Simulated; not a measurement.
# TiS2: stress in a strained cell

Aim: deform TiS2 (zz strain of -1 %) and compute stress, forces and field gradients with LAPW, PAW and all-electron datasets made for the crystal.

Method: DFT PBEsol, scalar-relativistic.

## (1) Starting point

It takes space group P-3m1 (No. 164, trigonal). The conventional cell has a = 3.412 Å, b = 3.412 Å, c = 5.695 Å, α = 90.00°, β = 90.00°, γ = 120.00°. Ti (site symmetry -3m) has 6 S at 2.43 Å as nearest neighbours. Around S (site symmetry 3m) lie 3 Ti at 2.43 Å.

As a file:

```
Ti S
1.0
     3.41200    0.00000    0.00000
    -1.70600    2.95488    0.00000
     0.00000    0.00000    5.69500
Ti S
1 2
Direct
  0.00000 0.00000 0.00000
  0.33333 0.66667 0.25000
  0.66667 0.33333 0.75000
```

Atoms are numbered in the order of the input: Ti1, S2, S3.

## (2) After the deformation

Space group P-3m1 before, P-3m1 after.

## (3) All-electron LAPW

The input, input.yaml:

```yaml
crystal:
  lattice:
    - [3.4120005726, 0.0, 0.0]
    - [-1.7060002863, 2.9548791736, 0.0]
    - [0.0, 0.0, 5.63805]
  atoms:
    - { symbol: Ti, position: [0.0, 0.0, 0.0] }
    - { symbol: S, position: [0.3333333333, 0.6666666667, 0.25] }
    - { symbol: S, position: [0.6666666667, 0.3333333333, 0.75] }
kpoints:
  mp_grid: { grid: [14, 14, 7] }
  band_path:
    path:
      - [0.0, 0.0, 0.0]
      - [0.5, 0.0, 0.0]
      - [0.3333333333, 0.3333333333, 0.0]
      - [0.0, 0.0, 0.0]
      - [0.0, 0.0, 0.5]
      - [0.5, 0.0, 0.5]
      - [0.3333333333, 0.3333333333, 0.5]
      - [0.0, 0.0, 0.5]
      - [0.5, 0.0, 0.5]
    npoints: 5
scf:
  occupations: { method: fermi_dirac, width: 0.05 }
hamiltonian:
  xc: pbesol
  pseudopotentials: { kind: all_electron, lapw: { basis_error: 0.001 } }
output:
  forces: true
  stress: true
  eigenvalues: true
```

The run is started by

```
$ dft run input.yaml --threads 1 --pin off --max-ram 6144MiB --backend cpu --events-out ev --progress --plain --runs-dir out
```

Output, cut to the lines that bear on the results:

```text
LAPW: plane waves up to 8.137 Å⁻¹, error target 1.0e-3 eV per atom; small_component_spin mean_spin; S in spheres of 1.085 Å, 14 of its electrons in bands, Dirac shells []; Ti in spheres of 1.337 Å, 12 of its electrons in bands, Dirac shells []
[...]
Pseudopotentials: kind: all_electron
Pseudopotential: Ti, LAPW, valence charge 12, Koelling and Harmon's equation, gaussian nucleus
Pseudopotential: S, LAPW, valence charge 14, Koelling and Harmon's equation, gaussian nucleus
Functional definition: PBEsol
[...]
Crystal: 3 atoms, lattice volume = 56.843 Å³
Basis set: ecut = 252.24441940883753 eV, 549 PW (Γ), exchange–correlation at level 2
Bands: 24, of which v1, the nominal top of the filled ones, is band 20 counted from 1 (19 counted from 0)
Symmetry: 12 space group operations
Space group: P-3m1 (ITA 164), of the structure as read, at distance tolerance 3.8e-5 Å
k-points: 144 of 1372
[...]
SCF iter   1: F=—  HF=-44903.468555 eV  |F-HF|=—  |Δ(HF+E_count)|=         —  Δρ=4.77e-2  dr2=1.63e0  ethr=4.08e-3  ⟨swp⟩=2.0  Hψ=24954  notcnv=0
[...]
the basis was enlarged: its passes take 239.6 KiB over the memory plan, 1 of 1 planned eigensolver slots
[...]
SCF iter   8: F=-44902.652954 eV  HF=-44902.652954 eV  |F-HF|=6.03e-8  |Δ(HF+E_count)|=   5.89e-7  Δρ=4.89e-6  dr2=2.78e-8  ethr=5.75e-9  ⟨swp⟩=2.0  Hψ=9848  notcnv=0
[...]
NSCF: frozen V_eff on 41 k-points
SCF converged after 8 iterations
Free energy (F): -44902.652954 eV
[...]
E sigma→0 (E₀):  -44902.651056 eV
Entropy (-TS):   -0.003798 eV (-1.266 meV/atom)
Fermi energy:    8.575515 eV
[...]
--- Forces (eV/Å), atoms counted from 1 ---
  atom   1  Ti     0.00000000     0.00000000     0.00000000
  atom   2  S      0.00000000     0.00000000    -0.12384451
  atom   3  S      0.00000000    -0.00000000     0.12384451
[...]
--- Stress (GPa, compression-positive) ---
       -3.378891       0.000000       0.000000
        0.000000      -3.378891       0.000000
        0.000000      -0.000000      -1.154481
  P = ⅓ Tr σ = -2.6374 GPa (-26.374 kbar)
--- Band table (eV; the first three rows and the last of 144) ---
  k-point 0: bands = ["-196.1618", "-196.1618", "-141.2177", "-141.2177", "-141.2177", "-141.2177", "-141.2115", "-141.2115", "-48.7800", "-25.1229", "-25.0761", "-25.0761", "-5.2238", "-3.4475", "3.1458", "5.7440", "5.7440", "8.6336", "8.6569", "8.6569", "9.0445", "9.0445", "9.4954", "12.0843"]
[...]
```

It took 27 s on 1 thread of Intel Xeon 6975P-C (Granite Rapids), shared host; peak memory 0.66 GiB.

Read from it: pressure -2.64 GPa; no gap; largest force 0.124 eV/Å.

## (4) Frozen-core PAW

The input, input.yaml:

```yaml
crystal:
  lattice:
    - [3.4120005726, 0.0, 0.0]
    - [-1.7060002863, 2.9548791736, 0.0]
    - [0.0, 0.0, 5.63805]
  atoms:
    - { symbol: Ti, position: [0.0, 0.0, 0.0] }
    - { symbol: S, position: [0.3333333333, 0.6666666667, 0.25] }
    - { symbol: S, position: [0.6666666667, 0.3333333333, 0.75] }
kpoints:
  mp_grid: { grid: [14, 14, 7] }
scf:
  occupations: { method: fermi_dirac, width: 0.05 }
hamiltonian:
  xc: pbesol
  pseudopotentials: { kind: paw }
output:
  forces: true
  stress: true
  eigenvalues: true
  efg: { contact_densities: true }
```

The run is started by

```
$ dft run input.yaml --threads 1 --pin off --max-ram 6144MiB --backend cpu --events-out ev --progress --plain --runs-dir out
```

Output:

```text
Engine: dft
Pseudopotentials: kind: paw
Pseudopotential: Ti, paw, valence charge 12, recommended cutoff 420 eV (normal)
Pseudopotential: S, paw, valence charge 6, recommended cutoff 420 eV (normal)
[... 1 set-up line as earlier in the session ...]
  exchange = pbesol_x
  correlation = pbesol_c
Crystal: 3 atoms, lattice volume = 56.843 Å³
Basis set: ecut = 420 eV, 1099 PW (Γ), exchange–correlation on 48×48×80 points (8 copies of the dense FFT grid, shifted against one another)
Bands: 16, of which v1, the nominal top of the filled ones, is band 12 counted from 1 (11 counted from 0)
[... 2 set-up lines as earlier in the session ...]
k-points: 144 of 1372
Non-local potential: Ti, projectors of the file, l = 0: 3, l = 1: 2, l = 2: 3, l = 3: 1
Non-local potential: S, projectors of the file, l = 0: 2, l = 1: 2, l = 2: 2
PAW form: soft (Blöchl's): semilocal exchange-correlation on the pseudo side does not see the compensation charge
PAW frozen core: Ti, regenerated for the run's functional, and the local potential with it (the file was generated under x = pbe(κ = 0.804, μ = 0.2195149727645171), c = pbe(β = 0.06672455060314922))
PAW frozen core: S, regenerated for the run's functional, and the local potential with it (the file was generated under x = pbe(κ = 0.804, μ = 0.2195149727645171), c = pbe(β = 0.06672455060314922))
PAW one-centre angular grid: Ti, 590 points (default); XC on 64 Gauss nodes
PAW one-centre angular grid: S, 110 points (default); XC on 64 Gauss nodes
Initial density: superposition of atomic densities (neutral atoms: chi_scale 0, normalization atom), corrected by the library's trained network
Initial wavefunctions: pseudopotential atomic-orbital guess
Functional: x = pbesol(κ = 0.804, μ = 0.12345679012345678), c = pbesol(β = 0.046)
SCF iter   1: F=—  HF=-4247.733100 eV  |F-HF|=—  |Δ(HF+E_count)|=         —  Δρ=4.62e-3  dr2=1.33e-2  ethr=1.77e-3  ⟨swp⟩=5.0  Hψ=12461  notcnv=0
preconditioner: auto → Kerker (q_TF=auto, 2.363 Å⁻¹)  [metal: Δε(μ)=0.054 eV  Ē_g=7.018 eV  σ=0.050 eV  W_gap=0.25  n_scr=10 (ndim 8)  ℏωp=19.7 eV  f_vac=0.008  D(μ)=0.46/eV (n_scr^D=2)]
SCF iter   2: F=—  HF=-4247.730106 eV  |F-HF|=—  |Δ(HF+E_count)|=   2.99e-3  Δρ=2.52e-3  dr2=4.62e-3  ethr=5.54e-5  ⟨swp⟩=2.0  Hψ=3978  notcnv=0
SCF iter   3: F=—  HF=-4247.729205 eV  |F-HF|=—  |Δ(HF+E_count)|=   9.02e-4  Δρ=4.82e-4  dr2=1.83e-4  ethr=1.92e-5  ⟨swp⟩=2.0  Hψ=3339  notcnv=0
SCF iter   4: F=—  HF=-4247.729234 eV  |F-HF|=—  |Δ(HF+E_count)|=   2.95e-5  Δρ=1.53e-4  dr2=2.53e-5  ethr=7.64e-7  ⟨swp⟩=2.4  Hψ=3470  notcnv=0
SCF iter   5: F=—  HF=-4247.729233 eV  |F-HF|=—  |Δ(HF+E_count)|=   9.23e-7  Δρ=4.22e-5  dr2=3.72e-6  ethr=1.06e-7  ⟨swp⟩=2.0  Hψ=3184  notcnv=0
SCF iter   6: F=—  HF=-4247.729234 eV  |F-HF|=—  |Δ(HF+E_count)|=   3.74e-7  Δρ=1.30e-5  dr2=2.61e-7  ethr=1.55e-8  ⟨swp⟩=2.2  Hψ=3049  notcnv=0
SCF iter   7: F=-4247.729234 eV  HF=-4247.729234 eV  |F-HF|=8.32e-10  |Δ(HF+E_count)|=   1.28e-8  Δρ=3.68e-6  dr2=1.15e-8  ethr=4.17e-10  ⟨swp⟩=4.2  Hψ=7552  notcnv=0
the search or the solves at the SCF's close seem to have found levels that the self-consistency loop had missed (the run counts 1). By its estimate they hold under 1e-12 electrons; where the run keeps them, the occupations were computed again with them
SCF 1 converged in 7 iterations: F = -4247.729234 eV  dr2 = 1.15e-8
SCF converged after 7 iterations
Free energy (F): -4247.729234 eV
Harris-Foulkes:  -4247.729234 eV  (|F-HF|=8.32e-10)
Internal energy: -4247.725435 eV  (E = F + TS)
E sigma→0 (E₀):  -4247.727334 eV
Entropy (-TS):   -0.003799 eV (-1.266 meV/atom)
Fermi energy:    7.850972 eV
--- Per-component energies (eV) ---
  E_band       = -212.471417
  E_kinetic    = 484.354500
  E_local      = -1554.256006  (includes V_loc(G=0)·N_el)
  E_nonlocal   = 64.340389
  E_hartree    = 634.094271
  E_xc         = -289.432236
  E_vxc        = -296.883492  (∫ρ·V_xc dr)
  E_paw        = -2189.435351  (= ΣΔE_a)
  E_vpaw       = -178.213437  (= ΣTr[D̂ρ^β])
  E_aug_tail   = 0.000123  (compensation charges beyond the density's cutoff)
  E_ewald      = -1397.654407
  E_core_change = 0.263283  (= ΣΔE_core)
  E_smearing   = -0.003799  (= −TS)
  E_closure    = -0.000000  (closes the sum)
  Σ components = -4247.729234   (vs F -4247.729234, Δ=0.00e0)
--- Forces (eV/Å), atoms counted from 1 ---
  atom   1  Ti    -0.00000000    -0.00000000     0.00000000
  atom   2  S      0.00000000    -0.00000000    -0.12376365
  atom   3  S      0.00000000     0.00000000     0.12376365
  max |Σ_I F_I| component: 9.25e-18 eV/Å
--- Stress (GPa, compression-positive) ---
       -3.382298       0.000000       0.000000
        0.000000      -3.382298      -0.000000
        0.000000       0.000000      -1.161887
  P = ⅓ Tr σ = -2.6422 GPa (-26.422 kbar)
--- PAW observables at the nuclei: V_zz in 10²¹ V/m², potentials from the cell's mean, atoms counted from 1 ---
  atom   1  Ti V_zz =    -2.029167   η = 0.0000   by run symmetry: allowed
            electrostatic potential = -2525.024680 V   contact ρ = 56639.896628 e/Å³
  atom   2  S  V_zz =    -0.914443   η = 0.0000   by run symmetry: allowed
            electrostatic potential = -1633.775879 V   contact ρ = 19702.821531 e/Å³
  atom   3  S  V_zz =    -0.914443   η = 0.0000   by run symmetry: allowed
            electrostatic potential = -1633.775879 V   contact ρ = 19702.821531 e/Å³
--- Band table (eV; the first three rows and the last of 144) ---
  k-point 0: bands = ["-49.5043", "-25.8451", "-25.7989", "-25.7989", "-5.9500", "-4.1724", "2.4216", "5.0190", "5.0190", "7.9091", "7.9321", "7.9321", "8.3193", "8.3193", "8.7708", "11.3603"]
  k-point 1: bands = ["-49.5043", "-25.8451", "-25.7989", "-25.7989", "-5.8968", "-4.2736", "2.6279", "5.0278", "5.0278", "7.3865", "7.8944", "7.8944", "8.3161", "8.3161", "9.0213", "11.4219"]
  k-point 2: bands = ["-49.5043", "-25.8452", "-25.7989", "-25.7989", "-5.7514", "-4.5212", "3.1824", "5.0479", "5.0479", "6.4519", "7.8134", "7.8134", "8.3074", "8.3074", "9.2652", "11.5610"]
  k-point 143: bands = ["-49.4905", "-25.9007", "-25.8801", "-25.8155", "-4.0530", "-3.9893", "3.2640", "3.4052", "4.0984", "4.8371", "5.6156", "5.7447", "8.9193", "9.3300", "9.3860", "11.3226"]
```

It took 5.4 s on 1 thread of Intel Xeon 6975P-C (Granite Rapids), shared host; peak memory 0.5 GiB.

In short: pressure -2.64 GPa; no gap; largest force 0.124 eV/Å; Vzz Ti1 -2.03 (η = 0.00), S2 -0.91 (η = 0.00) (10²¹ V/m²).

## (5) All-electron PAW on datasets made for the crystal

Edit input.yaml of step 4 so:

```diff
@@ -15,3 +15,3 @@
   xc: pbesol
-  pseudopotentials: { kind: paw }
+  pseudopotentials: { kind: all_electron, datasets: crystal }
 output:
```

The run is started by

```
$ dft run input.yaml --threads 1 --pin off --max-ram 6144MiB --backend cpu --events-out ev --progress --plain --runs-dir out
```

Output:

```text
hamiltonian.pseudopotentials.datasets: crystal makes datasets for this crystal and solves the spheres of its atoms anew in each pass: cutoff 300.0 eV, the density's 1200.0 eV; for an error of 0.50 meV an atom under PBE, 1.5 meV for the cell; an energy difference from a run of another recipe may be off by several times the error for the cell, under r2SCAN by more, where some 0.1 meV an atom stays at smaller errors; S in spheres of 1.138 Å, 6 of its electrons in bands; Ti in spheres of 1.275 Å, 4 of its electrons in bands, 8 on its site; only band paths and densities of states list, in semicore columns, the levels of the semicore shells that are solved separately: 3s of Ti, 3p of Ti
[... 2 set-up lines as earlier in the session ...]
Pseudopotential: Ti, paw, valence charge 12, recommended cutoff 300 eV (normal), Koelling and Harmon's equation, gaussian nucleus
Pseudopotential: S, paw, valence charge 6, recommended cutoff 300 eV (normal), Koelling and Harmon's equation, gaussian nucleus
[... 3 set-up lines as earlier in the session ...]
Crystal: 3 atoms, lattice volume = 56.843 Å³
Basis set: ecut = 300 eV, 687 PW (Γ), exchange–correlation on 40×40×64 points (8 copies of the dense FFT grid, shifted against one another)
Bands: 12, of which v1, the nominal top of the filled ones, is band 8 counted from 1 (7 counted from 0)
[... 2 set-up lines as earlier in the session ...]
k-points: 144 of 1372
Non-local potential: Ti, projectors of the file, l = 0: 1, l = 1: 1, l = 2: 2
Non-local potential: S, projectors of the file, l = 0: 1, l = 1: 1, l = 2: 2
[... 1 set-up line as earlier in the session ...]
PAW one-centre angular grid: Ti, 590 points (default); XC on its mesh's 1927 points in the sphere
PAW one-centre angular grid: S, 110 points (default); XC on its mesh's 1925 points in the sphere
Initial density: superposition of atomic densities (neutral atoms: chi_scale 0, normalization atom)
[... 2 set-up lines as earlier in the session ...]
iter 1 solved again at ethr=2.07e-2 eV; its pass at ethr=1.00e-1 eV (dr2=3.32e0 eV) is discarded
SCF iter   1: F=—  HF=-44903.495754 eV  |F-HF|=—  |Δ(HF+E_count)|=         —  Δρ=7.26e-2  dr2=3.70e0  ethr=2.07e-2  ⟨swp⟩=2.0  Hψ=9809  notcnv=0
preconditioner: auto → none  [insulator: Δε(μ)=0.781 eV  Ē_g=7.900 eV  σ=0.050 eV  W_gap=1.00  n_scr=8 (ndim 8)  ℏωp=19.7 eV  f_vac=0.000  D(μ)=0.00/eV (n_scr^D=0)  ε∞_Penn≈7.2]
SCF iter   2: F=—  HF=-44904.133582 eV  |F-HF|=—  |Δ(HF+E_count)|=   6.38e-1  Δρ=1.30e-1  dr2=1.81e1  ethr=2.07e-2  ⟨swp⟩=4.0  Hψ=5907  notcnv=1  defer=1  recentre
SCF iter   3: F=—  HF=-44903.047443 eV  |F-HF|=—  |Δ(HF+E_count)|=    1.09e0  Δρ=5.49e-2  dr2=2.44e0  ethr=2.07e-2  ⟨swp⟩=4.1  Hψ=5205  notcnv=0  defer=4
SCF iter   4: F=—  HF=-44902.655362 eV  |F-HF|=—  |Δ(HF+E_count)|=   3.92e-1  Δρ=1.89e-2  dr2=3.24e-1  ethr=1.53e-2  ⟨swp⟩=2.0  Hψ=3462  notcnv=0
SCF iter   5: F=—  HF=-44902.707626 eV  |F-HF|=—  |Δ(HF+E_count)|=   5.23e-2  Δρ=2.15e-2  dr2=4.51e-1  ethr=2.02e-3  ⟨swp⟩=3.6  Hψ=5751  notcnv=0  defer=3
SCF iter   6: F=—  HF=-44902.666906 eV  |F-HF|=—  |Δ(HF+E_count)|=   4.07e-2  Δρ=1.20e-2  dr2=1.40e-1  ethr=2.02e-3  ⟨swp⟩=2.0  Hψ=3457  notcnv=0
iter 7 solved again at ethr=4.96e-5 eV; its pass at ethr=8.77e-4 eV (dr2=7.93e-3 eV) is discarded
SCF iter   7: F=—  HF=-44902.654663 eV  |F-HF|=—  |Δ(HF+E_count)|=   1.22e-2  Δρ=2.96e-3  dr2=7.98e-3  ethr=4.96e-5  ⟨swp⟩=2.7  Hψ=7127  notcnv=0
SCF iter   8: F=—  HF=-44902.653783 eV  |F-HF|=—  |Δ(HF+E_count)|=   8.80e-4  Δρ=8.13e-4  dr2=6.41e-4  ethr=4.96e-5  ⟨swp⟩=2.3  Hψ=3468  notcnv=0  defer=5
SCF iter   9: F=—  HF=-44902.653806 eV  |F-HF|=—  |Δ(HF+E_count)|=   2.23e-5  Δρ=1.51e-4  dr2=1.29e-5  ethr=4.01e-6  ⟨swp⟩=3.8  Hψ=4560  notcnv=0
SCF iter  10: F=—  HF=-44902.653807 eV  |F-HF|=—  |Δ(HF+E_count)|=   9.01e-7  Δρ=4.22e-5  dr2=1.86e-6  ethr=8.06e-8  ⟨swp⟩=3.8  Hψ=4021  notcnv=0
SCF iter  11: F=—  HF=-44902.653806 eV  |F-HF|=—  |Δ(HF+E_count)|=   1.55e-7  Δρ=1.88e-5  dr2=3.32e-7  ethr=1.16e-8  ⟨swp⟩=2.0  Hψ=2945  notcnv=0
SCF iter  12: F=-44902.653806 eV  HF=-44902.653806 eV  |F-HF|=1.17e-9  |Δ(HF+E_count)|=   3.01e-8  Δρ=1.71e-6  dr2=1.40e-9  ethr=2.07e-9  ⟨swp⟩=2.8  Hψ=3094  notcnv=0
SCF 1 converged in 12 iterations: F = -44902.653805 eV  dr2 = 1.40e-9
  Residual-converged pass: ⟨swp⟩=4.9  Hψ=5331  notcnv=0  max |occ|·‖R‖ = 6.4e-6 eV (tolerance 6.5e-6 eV)  dr2=1.60e-9  dr2_onsite=1.19e-9  max |Δocc| = 5.9e-9
SCF converged after 12 iterations
Free energy (F): -44902.653805 eV
Harris-Foulkes:  -44902.653805 eV  (|F-HF|=1.17e-9)
Internal energy: -44902.650006 eV  (E = F + TS)
E sigma→0 (E₀):  -44902.651905 eV
Entropy (-TS):   -0.003799 eV (-1.266 meV/atom)
Past the cutoff: the bands carry plane waves up to 1.75 times it, of which those up to 1.5 times it add -0.000177 eV an atom, each by itself; the spheres take 0.000068 eV an atom off the energy for waves past 1.75 times it
By the cutoff:   a pressure is off by up to 0.005 GPa (1.2 times the spheres' own share and the shells' term, over an atom's volume, and 0.004 GPa: a bound that held against runs at twice the plane waves)
Past the cutoffs: a stress includes 0.0019 GPa for waves and charges beyond them, in addition to the slope of what the spheres take
In the spheres:  the bands' charges fall short by 1.7e-7 e at most (sound up to 1e-3), those of shells solved beside the bands by 2.8e-6 e (sound up to 5e-4)
Fermi energy:    8.575420 eV
--- Per-component energies (eV) ---
  The terms above E_closure are by the made datasets' own strengths, without shells solved beside the bands.
--- Forces (eV/Å), atoms counted from 1 ---
  atom   1  Ti     0.00000000     0.00000000     0.00000000
  atom   2  S      0.00000000    -0.00000000    -0.12381829
  atom   3  S      0.00000000     0.00000000     0.12381829
  max |Σ_I F_I| component: 2.31e-18 eV/Å
--- Stress (GPa, compression-positive) ---
       -3.381740       0.000000       0.000000
        0.000000      -3.381740       0.000000
        0.000000      -0.000000      -1.156136
  P = ⅓ Tr σ = -2.6399 GPa (-26.399 kbar)
  It holds what live shells' own plane waves past their cutoff add
--- PAW observables at the nuclei: V_zz in 10²¹ V/m², potentials from the cell's mean, atoms counted from 1 ---
  atom   1  Ti V_zz =    -2.003661   η = 0.0000   by run symmetry: allowed
            electrostatic potential = -2523.530147 V   contact ρ = 56686.876266 e/Å³
  atom   2  S  V_zz =    -0.918213   η = 0.0000   by run symmetry: allowed
            electrostatic potential = -1632.287889 V   contact ρ = 19720.759695 e/Å³
  atom   3  S  V_zz =    -0.918213   η = 0.0000   by run symmetry: allowed
            electrostatic potential = -1632.287889 V   contact ρ = 19720.759695 e/Å³
--- Band table (eV; the first three rows and the last of 144) ---
  k-point 0: bands = ["-5.2238", "-3.4474", "3.1458", "5.7440", "5.7440", "8.6336", "8.6569", "8.6569", "9.0444", "9.0444", "9.4953"]
  k-point 1: bands = ["-5.1705", "-3.5486", "3.3520", "5.7528", "5.7528", "8.1114", "8.6192", "8.6192", "9.0411", "9.0411", "9.7452"]
  k-point 2: bands = ["-5.0251", "-3.7963", "3.9063", "5.7730", "5.7730", "7.1772", "8.5382", "8.5382", "9.0324", "9.0324", "9.9886"]
  k-point 143: bands = ["-3.3280", "-3.2642", "3.9890", "4.1302", "4.8233", "5.5622", "6.3392", "6.4682", "9.6443", "10.0551", "10.1111"]
```

It took 15 s on 1 thread of Intel Xeon 6975P-C (Granite Rapids), shared host; peak memory 0.8 GiB.

Read from it: pressure -2.64 GPa; no gap; largest force 0.124 eV/Å; Vzz Ti1 -2.00 (η = 0.00), S2 -0.92 (η = 0.00) (10²¹ V/m²).

## (6) Side by side

Stress (GPa, compression positive):

```csv
method,xx,yy,zz,yz,xz,xy
LAPW,-3.38,-3.38,-1.15,0.00,0.00,0.00
PAW,-3.38,-3.38,-1.16,0.00,0.00,0.00
crystal datasets,-3.38,-3.38,-1.16,0.00,0.00,0.00
```

Forces (eV/Å):

```csv
atom,LAPW x,LAPW y,LAPW z,PAW x,PAW y,PAW z,crystal datasets x,crystal datasets y,crystal datasets z
Ti1,0.000,0.000,0.000,0.000,0.000,0.000,0.000,0.000,0.000
S2,0.000,0.000,-0.124,0.000,0.000,-0.124,0.000,0.000,-0.124
S3,0.000,0.000,0.124,0.000,0.000,0.124,0.000,0.000,0.124
```

```
          method  pressure (GPa)  largest force (eV/Å)  Vzz Ti1 (10²¹ V/m²)  Vzz S2 (10²¹ V/m²)  SCF cycles, all passes
            LAPW           -2.64                 0.124                    –                   –                       8
             PAW           -2.64                 0.124                -2.03               -0.91                       7
crystal datasets           -2.64                 0.124                -2.00               -0.92                      12
```

## (7) What came out

| quantity | value |
| --- | --- |
| pressure | LAPW -2.64, PAW -2.64, crystal datasets -2.64 GPa |
| largest shear or deviatoric stress (LAPW) | 1.48 GPa |

In words: The largest part of the stress beyond the pressure is 1.48 GPa in size, in the zz component; the atoms are carried along and not relaxed. No run of the undeformed cell stands beside it, so the pressure holds what the given cell had before the change. PAW: stress within 0.01 GPa of LAPW, forces within 1 meV/Å. Crystal datasets: stress within 0.01 GPa of LAPW, forces within 1 meV/Å.
